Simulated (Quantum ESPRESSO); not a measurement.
# NaTiO2 (R-3m) in Quantum ESPRESSO: notebook, part 2 of 2

Quantum ESPRESSO 7.5. The steps go on from the part before.

## Step 3: Single point, LDA, 9.98 Å³/atom

pw.in reads:

```
&CONTROL
  calculation = 'scf'
  prefix = 'pwscf'
  outdir = './tmp'
  pseudo_dir = './pseudo'
  tprnfor = .true.
  tstress = .true.
  disk_io = 'nowf'
/
&SYSTEM
  ibrav = 0
  nat = 4
  ntyp = 3
  ecutwfc = 45
  ecutrho = 360
  nbnd = 24
  occupations = 'smearing'
  smearing = 'fd'
  degauss = 0.00367493
/
&ELECTRONS
  conv_thr = 8d-10
  electron_maxstep = 120
  mixing_beta = 0.5
/
ATOMIC_SPECIES
Ti    47.8670 ti_lda_v1.4.uspp.F.UPF
Na    22.9898 na_lda_v1.5.uspp.F.UPF
O     15.9990 o_lda_v1.2.uspp.F.UPF
CELL_PARAMETERS angstrom
   1.4758360559    0.8520743442    5.2888299621
  -1.4758360559    0.8520743442    5.2888299621
   0.0000000000   -1.7041486883    5.2888299621
ATOMIC_POSITIONS crystal
Ti     0.5000000000    0.5000000000    0.5000000000
Na     0.0000000000    0.0000000000    0.0000000000
O      0.2361963900    0.2361963900    0.2361963900
O      0.7638036100    0.7638036100    0.7638036100
K_POINTS automatic
10 10 10 0 0 0
```

Potentials or basis: GBRV 1.5 LDA.

The run is started by

```console
$ OMP_NUM_THREADS=1 mpirun -n 2 pw.x -nk 2 -in pw.in > pw.out
```

pw.out:

```text
This program is part of the open-source Quantum ESPRESSO suite
     for quantum simulation of materials; please cite
         "P. Giannozzi et al., J. Phys.:Condens. Matter 21 395502 (2009);
         "P. Giannozzi et al., J. Phys.:Condens. Matter 29 465901 (2017);
         "P. Giannozzi et al., J. Chem. Phys. 152 154105 (2020);
     in publications or presentations arising from this work. More details at

     Message from routine setup:
     using ibrav=0 with symmetry is DISCOURAGED, use correct ibrav instead

     K-points division:     npool     =       2
     Subspace diagonalization in iterative solution of the eigenvalue problem:
     a serial algorithm will be used

     G-vector sticks info
     --------------------
     sticks:   dense  smooth     PW     G-vecs:    dense   smooth      PW
     Sum        1609     805    275                31087    10963    2203

     Using Slab Decomposition

     bravais-lattice index     =            0
     lattice parameter (alat)  =      10.5005  a.u.
     unit-cell volume          =     269.2918 (a.u.)^3
     number of atoms/cell      =            4
     number of atomic types    =            3
     number of electrons       =        33.00
     number of Kohn-Sham states=           24
     kinetic-energy cutoff     =      45.0000  Ry
     charge density cutoff     =     360.0000  Ry
     scf convergence threshold =      8.0E-10
     mixing beta               =       0.5000
     number of iterations used =            8  plain     mixing
     Exchange-correlation= SLA  PZ   NOGX NOGC
                           (   1   1   0   0   0   0   0)

[... 69 lines left out ...]

     Number of k-points >= 100: set verbosity='high' to print them.

     Dense  grid:    31087 G-vectors     FFT dimensions: (  64,  64,  64)

     Smooth grid:    10963 G-vectors     FFT dimensions: (  45,  45,  45)

     Check: negative core charge=   -0.000010

     Initial potential from superposition of free atoms

     starting charge      31.9944, renormalised to      33.0000

     negative rho (up, down):  8.635E-04 0.000E+00
     Starting wfcs are   23 randomized atomic wfcs +    1 random wfcs

     Self-consistent Calculation

     iteration #  1     ecut=    45.00 Ry     beta= 0.50
     Davidson diagonalization with overlap
     ethr =  1.00E-02,  avg # of iterations =  5.0

     negative rho (up, down):  7.672E-04 0.000E+00
[... 76 lines left out ...]
     iteration # 10     ecut=    45.00 Ry     beta= 0.50
     Davidson diagonalization with overlap
     ethr =  9.31E-12,  avg # of iterations =  2.0

     negative rho (up, down):  6.339E-04 0.000E+00

     End of self-consistent calculation

     Number of k-points >= 100: set verbosity='high' to print the bands.

     the Fermi energy is    12.2434 ev

!    total energy              =    -279.41490627 Ry
     estimated scf accuracy    <          1.1E-10 Ry
     smearing contrib. (-TS)   =      -0.00132146 Ry
     internal energy E=F+TS    =    -279.41358481 Ry

     The total energy is F=E-TS. E is the sum of the following terms:
     one-electron contribution =    -109.37011717 Ry
     hartree contribution      =      71.28976173 Ry
     xc contribution           =     -46.55373772 Ry
     ewald contribution        =    -194.77949165 Ry

     convergence has been achieved in  10 iterations

     negative rho (up, down):  6.339E-04 0.000E+00

     Forces acting on atoms (cartesian axes, Ry/au):

     atom    1 type  1   force =     0.00000000    0.00000000   -0.00000000
     atom    2 type  2   force =     0.00000000    0.00000000    0.00000000
     atom    3 type  3   force =     0.00000000    0.00000000    0.01555496
     atom    4 type  3   force =     0.00000000   -0.00000000   -0.01555496

     Total force =     0.021998     Total SCF correction =     0.000028

     Computing stress (Cartesian axis) and pressure

     negative rho (up, down):  6.339E-04 0.000E+00
          total   stress  (Ry/bohr**3)                   (kbar)     P=       16.31
  -0.00004753  -0.00000000   0.00000000           -6.99       -0.00        0.00
   0.00000000  -0.00004753   0.00000000            0.00       -6.99        0.00
   0.00000000   0.00000000   0.00042775            0.00        0.00       62.92

=------------------------------------------------------------------------------=
   JOB DONE.
=------------------------------------------------------------------------------=
```

Results:

```
Free energy            : -3801.6335 eV
Pressure               : 1.6 GPa
Largest force          : 0.400 eV/Å
Band gap on the k mesh : none (metal or under the smearing width)
```

Caveat: an odd number of electrons without spin polarisation forces a metal; a magnetic or distorted state may lie lower; semilocal functionals often make such compounds metallic where correlation or magnetic order opens a gap, which also shifts bond lengths.

## Step 4: Single point, LDA, 10.19 Å³/atom

pw.in: that of step 3 with these lines changed.

```diff
@@ -30,5 +30,5 @@
 CELL_PARAMETERS angstrom
-   1.4758360559    0.8520743442    5.2888299621
-  -1.4758360559    0.8520743442    5.2888299621
-   0.0000000000   -1.7041486883    5.2888299621
+   1.4862296100    0.8580750654    5.3260764707
+  -1.4862296100    0.8580750654    5.3260764707
+   0.0000000000   -1.7161501308    5.3260764707
 ATOMIC_POSITIONS crystal
```

The run is started by

```console
$ OMP_NUM_THREADS=1 mpirun -n 2 pw.x -nk 2 -in pw.in > pw.out
```

Results (log left out):

```yaml
Free_energy: -3801.6325 eV
Pressure: -2.3 GPa
Largest_force: 0.181 eV/Å
Band_gap_on_the_k_mesh: none (metal or under the smearing width)
```

Caveat: an odd number of electrons without spin polarisation forces a metal; a magnetic or distorted state may lie lower; semilocal functionals often make such compounds metallic where correlation or magnetic order opens a gap, which also shifts bond lengths.

## Step 5: Single point, LDA, 10.40 Å³/atom

pw.in: that of step 4 with these lines changed.

```diff
@@ -30,5 +30,5 @@
 CELL_PARAMETERS angstrom
-   1.4862296100    0.8580750654    5.3260764707
-  -1.4862296100    0.8580750654    5.3260764707
-   0.0000000000   -1.7161501308    5.3260764707
+   1.4964797933    0.8639930115    5.3628091933
+  -1.4964797933    0.8639930115    5.3628091933
+   0.0000000000   -1.7279860230    5.3628091933
 ATOMIC_POSITIONS crystal
```

The run is started by

```console
$ OMP_NUM_THREADS=1 mpirun -n 2 pw.x -nk 2 -in pw.in > pw.out
```

Results (log left out):

```
Free energy            : -3801.6118 eV
Pressure               : -5.8 GPa
Largest force          : 0.021 eV/Å
Band gap on the k mesh : none (metal or under the smearing width)
```

Caveat: an odd number of electrons without spin polarisation forces a metal; a magnetic or distorted state may lie lower; semilocal functionals often make such compounds metallic where correlation or magnetic order opens a gap, which also shifts bond lengths.

## Step 6: Single point, LDA, 10.61 Å³/atom

pw.in: that of step 5 with these lines changed.

```diff
@@ -30,5 +30,5 @@
 CELL_PARAMETERS angstrom
-   1.4964797933    0.8639930115    5.3628091933
-  -1.4964797933    0.8639930115    5.3628091933
-   0.0000000000   -1.7279860230    5.3628091933
+   1.5065914500    0.8698309792    5.3990454898
+  -1.5065914500    0.8698309792    5.3990454898
+   0.0000000000   -1.7396619584    5.3990454898
 ATOMIC_POSITIONS crystal
```

Potentials or basis: GBRV 1.5 LDA.

The run is started by

```console
$ OMP_NUM_THREADS=1 mpirun -n 2 pw.x -nk 2 -in pw.in > pw.out
```

The run converged. Its results:

```yaml
Free_energy: -3801.5735 eV
Pressure: -8.9 GPa
Largest_force: 0.208 eV/Å
Band_gap_on_the_k_mesh: none (metal or under the smearing width)
```

Caveat: an odd number of electrons without spin polarisation forces a metal; a magnetic or distorted state may lie lower; semilocal functionals often make such compounds metallic where correlation or magnetic order opens a gap, which also shifts bond lengths.

## Step 7: Single point, LDA, 10.83 Å³/atom

pw.in: that of step 6 with these lines changed.

```diff
@@ -30,5 +30,5 @@
 CELL_PARAMETERS angstrom
-   1.5065914500    0.8698309792    5.3990454898
-  -1.5065914500    0.8698309792    5.3990454898
-   0.0000000000   -1.7396619584    5.3990454898
+   1.5165691676    0.8755916171    5.4348018000
+  -1.5165691676    0.8755916171    5.4348018000
+   0.0000000000   -1.7511832343    5.4348018000
 ATOMIC_POSITIONS crystal
```

The run is started by

```console
$ OMP_NUM_THREADS=1 mpirun -n 2 pw.x -nk 2 -in pw.in > pw.out
```

It converged, with:

```
Free energy            : -3801.5195 eV
Pressure               : -11.7 GPa
Largest force          : 0.381 eV/Å
Band gap on the k mesh : none (metal or under the smearing width)
```

Caveat: an odd number of electrons without spin polarisation forces a metal; a magnetic or distorted state may lie lower; semilocal functionals often make such compounds metallic where correlation or magnetic order opens a gap, which also shifts bond lengths.

## Step 8: Single point, LDA, 11.04 Å³/atom

pw.in: that of step 7 with these lines changed.

```diff
@@ -30,5 +30,5 @@
 CELL_PARAMETERS angstrom
-   1.5165691676    0.8755916171    5.4348018000
-  -1.5165691676    0.8755916171    5.4348018000
-   0.0000000000   -1.7511832343    5.4348018000
+   1.5264172953    0.8812774363    5.4700937096
+  -1.5264172953    0.8812774363    5.4700937096
+   0.0000000000   -1.7625548726    5.4700937096
 ATOMIC_POSITIONS crystal
```

The run is started by

```console
$ OMP_NUM_THREADS=1 mpirun -n 2 pw.x -nk 2 -in pw.in > pw.out
```

Hardware: 2 MPI ranks of Arm Neoverse V2, shared host.

It converged, with:

```
Free energy            : -3801.4515 eV
Pressure               : -14.2 GPa
Largest force          : 0.541 eV/Å
Band gap on the k mesh : none (metal or under the smearing width)
```

Caveat: an odd number of electrons without spin polarisation forces a metal; a magnetic or distorted state may lie lower; semilocal functionals often make such compounds metallic where correlation or magnetic order opens a gap, which also shifts bond lengths.

## Step 9: Single point, LDA, 11.25 Å³/atom

pw.in: that of step 8 with these lines changed.

```diff
@@ -30,5 +30,5 @@
 CELL_PARAMETERS angstrom
-   1.5264172953    0.8812774363    5.4700937096
-  -1.5264172953    0.8812774363    5.4700937096
-   0.0000000000   -1.7625548726    5.4700937096
+   1.5361399606    0.8868908197    5.5049360102
+  -1.5361399606    0.8868908197    5.5049360102
+   0.0000000000   -1.7737816395    5.5049360102
 ATOMIC_POSITIONS crystal
```

Potentials or basis: GBRV 1.5 LDA.

The run is started by

```console
$ OMP_NUM_THREADS=1 mpirun -n 2 pw.x -nk 2 -in pw.in > pw.out
```

It converged, with:

```
Free energy            : -3801.3710 eV
Pressure               : -16.4 GPa
Largest force          : 0.689 eV/Å
Band gap on the k mesh : none (metal or under the smearing width)
```

Caveat: an odd number of electrons without spin polarisation forces a metal; a magnetic or distorted state may lie lower; semilocal functionals often make such compounds metallic where correlation or magnetic order opens a gap, which also shifts bond lengths.

## Step 10: Equation of state, LDA

No new run: the results of the series are fitted here.

What came out:

```
Equilibrium volume                        : 10.07 Å³/atom
Bulk modulus at fixed shape and positions : 188 GPa
Pressure derivative of the bulk modulus   : 4.4
```

Energy against volume, from the lowest point:
```tsv
volume (Å³/atom)	energy (meV/atom)
9.976	0.00
10.188	0.25
10.401	5.42
10.613	15.00
10.825	28.50
11.038	45.50
11.250	65.63
```

Caveat: the cell was scaled at fixed shape and fractional positions, which overstates the stiffness of a crystal with free parameters, most of all of layers and chains.

## Step 11: Band structure, LDA

pw.in: that of step 9 with these lines changed.

```diff
@@ -7,3 +7,3 @@
   tstress = .true.
-  disk_io = 'nowf'
+  disk_io = 'low'
 /
@@ -11,2 +11,3 @@
   ibrav = 0
+  celldm(1) = 8
   nat = 4
@@ -29,6 +30,6 @@
 O     15.9990 o_lda_v1.2.uspp.F.UPF
-CELL_PARAMETERS angstrom
-   1.5361399606    0.8868908197    5.5049360102
-  -1.5361399606    0.8868908197    5.5049360102
-   0.0000000000   -1.7737816395    5.5049360102
+CELL_PARAMETERS alat
+  0.3558806527754   0.2054677906754   1.2753396637647
+ -0.3558806527754   0.2054677906754   1.2753396637647
+  0.0000000000000  -0.4109355813508   1.2753396637647
 ATOMIC_POSITIONS crystal
```

bands.in reads:

```
&CONTROL
  calculation = 'bands'
  prefix = 'pwscf'
  outdir = './tmp'
  pseudo_dir = './pseudo'
  disk_io = 'low'
  verbosity = 'high'
/
&SYSTEM
  ibrav = 0
  celldm(1) = 8
  nat = 4
  ntyp = 3
  ecutwfc = 45
  ecutrho = 360
  nbnd = 24
  occupations = 'smearing'
  smearing = 'fd'
  degauss = 0.00367493
/
&ELECTRONS
  conv_thr = 1d-08
  electron_maxstep = 120
  mixing_beta = 0.5
  diago_full_acc = .true.
  startingwfc = 'random'
/
ATOMIC_SPECIES
Ti    47.8670 ti_lda_v1.4.uspp.F.UPF
Na    22.9898 na_lda_v1.5.uspp.F.UPF
O     15.9990 o_lda_v1.2.uspp.F.UPF
CELL_PARAMETERS alat
  0.3558806527754   0.2054677906754   1.2753396637647
 -0.3558806527754   0.2054677906754   1.2753396637647
  0.0000000000000  -0.4109355813508   1.2753396637647
ATOMIC_POSITIONS crystal
Ti     0.5000000000    0.5000000000    0.5000000000
Na     0.0000000000    0.0000000000    0.0000000000
O      0.2361963900    0.2361963900    0.2361963900
O      0.7638036100    0.7638036100    0.7638036100
K_POINTS crystal
60
 0.0000000000  0.0000000000  0.0000000000 1
 0.0625000000  0.0000000000  0.0000000000 1
 0.1250000000  0.0000000000  0.0000000000 1
 0.1875000000  0.0000000000  0.0000000000 1
 0.2500000000  0.0000000000  0.0000000000 1
 0.3125000000  0.0000000000  0.0000000000 1
 0.3750000000  0.0000000000  0.0000000000 1
 0.4375000000  0.0000000000  0.0000000000 1
 0.5000000000  0.0000000000  0.0000000000 1
 0.5000000000  0.0367941174 -0.0367941174 1
 0.5000000000  0.0735882348 -0.0735882348 1
 0.5000000000  0.1103823523 -0.1103823523 1
 0.5000000000  0.1471764697 -0.1471764697 1
 0.5000000000  0.1839705871 -0.1839705871 1
 0.8160294129  0.5000000000  0.1839705871 1
 0.7844264716  0.5000000000  0.2155735284 1
 0.7528235303  0.5000000000  0.2471764697 1
 0.7212205890  0.5000000000  0.2787794110 1
 0.6896176477  0.5000000000  0.3103823523 1
 0.6580147064  0.5000000000  0.3419852936 1
 0.6264117652  0.5000000000  0.3735882348 1
 0.5948088239  0.5000000000  0.4051911761 1
 0.5632058826  0.5000000000  0.4367941174 1
 0.5316029413  0.5000000000  0.4683970587 1
 0.5000000000  0.5000000000  0.5000000000 1
 0.3750000000  0.3750000000  0.3750000000 1
 0.2500000000  0.2500000000  0.2500000000 1
 0.1250000000  0.1250000000  0.1250000000 1
 0.0000000000  0.0000000000  0.0000000000 1
 0.0310895721  0.0000000000 -0.0310895721 1
 0.0621791443  0.0000000000 -0.0621791443 1
 0.0932687164  0.0000000000 -0.0932687164 1
 0.1243582886  0.0000000000 -0.1243582886 1
 0.1554478607  0.0000000000 -0.1554478607 1
 0.1865374328  0.0000000000 -0.1865374328 1
 0.2176270050  0.0000000000 -0.2176270050 1
 0.2487165771  0.0000000000 -0.2487165771 1
 0.2798061493  0.0000000000 -0.2798061493 1
 0.3108957214  0.0000000000 -0.3108957214 1
 0.3419852936  0.0000000000 -0.3419852936 1
 0.6580147064  0.3419852936  0.0000000000 1
 0.6185110298  0.3814889702  0.0000000000 1
 0.5790073532  0.4209926468  0.0000000000 1
 0.5395036766  0.4604963234  0.0000000000 1
 0.5000000000  0.5000000000  0.0000000000 1
 0.6580147064  0.6580147064  0.1839705871 1
 0.6422132358  0.6422132358  0.2155735284 1
 0.6264117652  0.6264117652  0.2471764697 1
 0.6106102945  0.6106102945  0.2787794110 1
 0.5948088239  0.5948088239  0.3103823523 1
 0.5790073532  0.5790073532  0.3419852936 1
 0.5632058826  0.5632058826  0.3735882348 1
 0.5474044119  0.5474044119  0.4051911761 1
 0.5316029413  0.5316029413  0.4367941174 1
 0.5158014706  0.5158014706  0.4683970587 1
 0.5000000000  0.5000000000  0.5000000000 1
 0.5000000000  0.0000000000  0.0000000000 1
 0.6053431376  0.1139950979  0.1139950979 1
 0.7106862753  0.2279901957  0.2279901957 1
 0.8160294129  0.3419852936  0.3419852936 1
```

The run is started by

```console
$ OMP_NUM_THREADS=1 mpirun -n 2 pw.x -nk 2 -in pw.in > pw.out
$ OMP_NUM_THREADS=1 mpirun -n 2 pw.x -nk 2 -in bands.in > bands.out
```

The run converged. Its results:

| Quantity | Value |
| --- | --- |
| Free energy | -3801.5735 eV |
| Pressure | -8.9 GPa |
| Largest force | 0.208 eV/Å |
| Band gap on the k mesh | none (metal or under the smearing width) |

Forces on the atoms (eV/Å):
```
Ti   0.000  0.000  0.000
Na   0.000  0.000  0.000
O    0.000  0.000 -0.208
O    0.000  0.000  0.208
```

Stress tensor (GPa, compression positive):
```
-11.23   0.00   0.00
  0.00 -11.23   0.00
  0.00   0.00  -4.33
```

Levels at the corners of the path, in eV from the Fermi level:
| point | band 13 | band 14 | band 15 | band 16 | band 17 | band 18 | band 19 | band 20 |
| --- | --- | --- | --- | --- | --- | --- | --- | --- |
| Γ | -5.90 | -4.18 | -3.72 | -3.72 | 0.15 | 0.15 | 0.78 | 1.94 |
| L | -5.86 | -5.67 | -4.94 | -4.52 | -0.48 | 1.43 | 1.49 | 3.13 |
| B1 | -6.20 | -5.49 | -5.31 | -4.95 | 0.51 | 0.90 | 1.11 | 3.16 |
| B | -6.20 | -5.49 | -5.31 | -4.95 | 0.51 | 0.90 | 1.11 | 3.16 |
| Z | -5.86 | -5.47 | -3.80 | -3.80 | 0.16 | 0.16 | 0.85 | 3.06 |
| Γ | -5.90 | -4.18 | -3.72 | -3.72 | 0.15 | 0.15 | 0.78 | 1.94 |
| X | -6.27 | -5.44 | -5.34 | -4.99 | 0.54 | 0.98 | 1.02 | 3.16 |
| Q | -6.27 | -5.44 | -5.34 | -4.99 | 0.54 | 0.98 | 1.02 | 3.16 |
| F | -5.67 | -5.55 | -4.68 | -4.53 | -0.76 | 1.42 | 1.50 | 3.33 |
| P1 | -5.67 | -5.57 | -4.72 | -4.53 | -0.70 | 1.42 | 1.48 | 3.20 |
| Z | -5.86 | -5.47 | -3.80 | -3.80 | 0.16 | 0.16 | 0.85 | 3.06 |
| L | -5.86 | -5.67 | -4.94 | -4.52 | -0.48 | 1.43 | 1.49 | 3.13 |
| P | -5.67 | -5.57 | -4.72 | -4.53 | -0.70 | 1.42 | 1.48 | 3.20 |

Caveat: an odd number of electrons without spin polarisation forces a metal; a magnetic or distorted state may lie lower; semilocal functionals often make such compounds metallic where correlation or magnetic order opens a gap, which also shifts bond lengths.

## Step 12: The runs side by side

```csv
task,level,potentials or basis,form of the LDA correlation,gap on the mesh (eV),pressure (GPa),largest force (eV/Å)
band structure,PBEsol,GBRV 1.5 PBEsol,-,none,-3.3,0.05
equation of state,LDA,GBRV 1.5 LDA,PZ81,-,-,-
band structure,LDA,GBRV 1.5 LDA,PZ81,none,-8.9,0.21
```

Alike in all rows: no spin polarisation; cell as given; k mesh 10 × 10 × 10; cutoff (eV) 612; smearing fermi-dirac 0.05 eV.

Caveats: an odd number of electrons without spin polarisation forces a metal (some runs); a magnetic or distorted state may lie lower (some runs); semilocal functionals often make such compounds metallic where correlation or magnetic order opens a gap, which also shifts bond lengths (some runs); the cell was scaled at fixed shape and fractional positions, which overstates the stiffness of a crystal with free parameters, most of all of layers and chains (some runs).

Total energies depend on the potentials used, so only differences within one code and one set of settings carry meaning.
